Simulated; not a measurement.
**LaF3: a single-point run**

Wanted: a converged single-point run for LaF3, and a check of what comes out. The structure is shown as the input types it.

Method: DFT, r2SCAN, all-electron PAW with datasets made for the crystal, scalar-relativistic.

## (1) The starting structure

Symmetry: I4/mmm, No. 139, tetragonal system. Conventional cell: a = 3.882 Å, b = 3.882 Å, c = 6.670 Å, α = 90.00°, β = 90.00°, γ = 90.00°. Around La (site symmetry 4/mmm) lie 12 F at 2.56 to 2.75 Å. Around F (site symmetry -4m2) lie 4 La at 2.56 Å and 4 F at 2.56 Å. Around F (site symmetry 4/mmm) lie 8 F at 2.56 Å and 4 La at 2.75 Å.

As a file:

```cif
data_structure
_symmetry_space_group_name_H-M 'I4/mmm'
_symmetry_Int_Tables_number 139
_cell_length_a 3.8822
_cell_length_b 3.8822
_cell_length_c 6.6696
_cell_angle_alpha 90.000
_cell_angle_beta 90.000
_cell_angle_gamma 90.000
_cell_volume 100.52
loop_
_atom_site_label
_atom_site_type_symbol
_atom_site_symmetry_multiplicity
_atom_site_Wyckoff_symbol
_atom_site_fract_x
_atom_site_fract_y
_atom_site_fract_z
_atom_site_occupancy
La1 La 2 a 0.00000 0.00000 0.00000 1
F1 F 4 d 0.00000 0.50000 0.25000 1
F2 F 2 b 0.50000 0.50000 0.00000 1
```

## (2) Input and run

The input, input.yaml:

```yaml
crystal:
  lattice:
    - [-1.941106, 1.941106, 3.33481]
    - [1.941106, -1.941106, 3.33481]
    - [1.941106, 1.941106, -3.33481]
  atoms:
    - { symbol: La, position: [0.0, 0.0, 0.0] }
    - { symbol: F, position: [0.75, 0.25, 0.5] }
    - { symbol: F, position: [0.5, 0.5, 0.0] }
    - { symbol: F, position: [0.25, 0.75, 0.5] }
kpoints:
  mp_grid: { grid: [10, 9, 11] }
  band_path:
    path:
      - [0.0, 0.0, 0.0]
      - [0.0, 0.0, 0.5]
      - [0.25, 0.25, 0.25]
      - [0.0, 0.5, 0.0]
      - [0.0, 0.0, 0.0]
      - [0.5, 0.5, -0.5]
      - [0.3347025183, 0.6652974817, -0.3347025183]
      - [-0.3347025183, 0.3347025183, 0.3347025183]
      - [0.0, 0.0, 0.0]
    npoints: 8
scf:
  occupations: { method: fermi_dirac, width: 0.02 }
  max_iter: 60
hamiltonian:
  xc: r2scan
  pseudopotentials: { kind: all_electron, datasets: crystal }
output:
  forces: true
  stress: true
  eigenvalues: true
  efg: { contact_densities: true }
```

Run with:

```bash
dft run input.yaml --threads 1 --pin off --max-ram 4096MiB --backend cpu --events-out ev --progress --plain --runs-dir out
```

**Question.** How will this run end, and is anything wrong with its input?

This run ends as converged, with warnings (crystal datasets made, gradients without spin orbit, symmetry narrowed by mesh). Its log warns: «crystal.symmetry: narrowed to the stabiliser of the k-point mesh — unitary ops 16 → 2; excluded 14 operations that carry a point of the 10×9×11 mesh (shift [0, 0 ...»

The suspect setting: kpoints.mp_grid.grid is [10, 9, 11]. The risk: uneven k-mesh. The run converged, but that does not make its result sound.

The test: set kpoints.mp_grid.grid to [10, 10, 10].

Of two timed runs behind this (inputs of 4 atoms), the shorter needed 1.8 min of wall time and the longer 7.3 min, on one thread of Intel Xeon Platinum 8259CL (Skylake/Cascade Lake). The hosts were shared, and the program was a development build.
